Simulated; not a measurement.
**From barrier to diffusion: N in Na**

All numbers below come from an electronic-structure code, DFT PBE, scalar-relativistic, plane waves, PAW. (420 eV cutoff, 4×4×2 k-mesh, Gaussian smearing of 0.10 eV, no spin polarisation)

Host crystal, relaxed:

```cif
data_structure
_symmetry_space_group_name_H-M 'P 1'
_symmetry_Int_Tables_number 1
_cell_length_a 3.7527
_cell_length_b 3.7527
_cell_length_c 12.1426
_cell_angle_alpha 90.000
_cell_angle_beta 90.000
_cell_angle_gamma 120.000
_cell_volume 148.09
loop_
_atom_site_label
_atom_site_type_symbol
_atom_site_fract_x
_atom_site_fract_y
_atom_site_fract_z
_atom_site_occupancy
Na1 Na 0.00000 0.00000 0.00000 1
Na2 Na 0.33333 0.66667 0.25000 1
Na3 Na 0.00000 0.00000 0.50000 1
Na4 Na 0.66667 0.33333 0.75000 1
```

In a supercell of 16 host sites, interstitial N hops to an equivalent place, moving 3.16 Å. Climbing-image nudged elastic band at fixed cell; the order of the saddle wasn't checked, and the small cell leaves errors of about a tenth of an eV.

A cell with an odd number of electrons and no spin polarisation is a metal by construction and may be lower with spin.

```csv
image,path (Å),E − E(0) (eV)
0,0.00,0.000
1,0.69,0.128
2,1.38,0.688
3,2.08,1.116
4,2.77,0.688
5,3.46,0.128
6,4.15,0.000
```

Question: What are the barriers forward and back, and what attempt frequency does the shape suggest?

Answer: Forward 1.12 eV, back 1.12 eV, the ends being level. For a sinusoidal profile E_b sin²(πx/l), with the N atom alone moving, ν = (1/l)√(E_b/2m) = 6.2×10¹² s⁻¹, within an order of magnitude of the customary 10¹³ s⁻¹; a true prefactor needs the vibrations at the minimum and at the saddle.

Question: With ν = 10¹³ s⁻¹, give the forward jump rate along this one path, the wait 1/k for that jump, the diffusivity D ≈ l²k and the distance √(Dt) covered in an hour at 300, 600 and 1000 K, taking the host as solid throughout.

Answer: k = ν exp(−E_b/k_BT):
| T (K) | k (1/s) | wait (s) | D (cm²/s) | √(Dt) in 1 h (nm) |
| --- | --- | --- | --- | --- |
| 300 | 1.8×10⁻⁶ | 5.6×10⁵ | 1.8×10⁻²¹ | 0.025 |
| 600 | 4234 | 2.4×10⁻⁴ | 4.2×10⁻¹² | 1234 |
| 1000 | 2.4×10⁷ | 4.2×10⁻⁸ | 2.4×10⁻⁸ | 9.2×10⁴ |

D = l²k holds for six equivalent jumps in three dimensions (z l²k/6) and is a scale otherwise. Long-range transport needs a connected net of such jumps, and traps slow it. D is that of an interstitial already there. An error of 0.1 eV in the barrier changes k by a factor of 48 at 300 K and 3.2 at 1000 K.

Cost: 1 run of about 39 core-minutes, on Arm Neoverse V1 (shared hosts).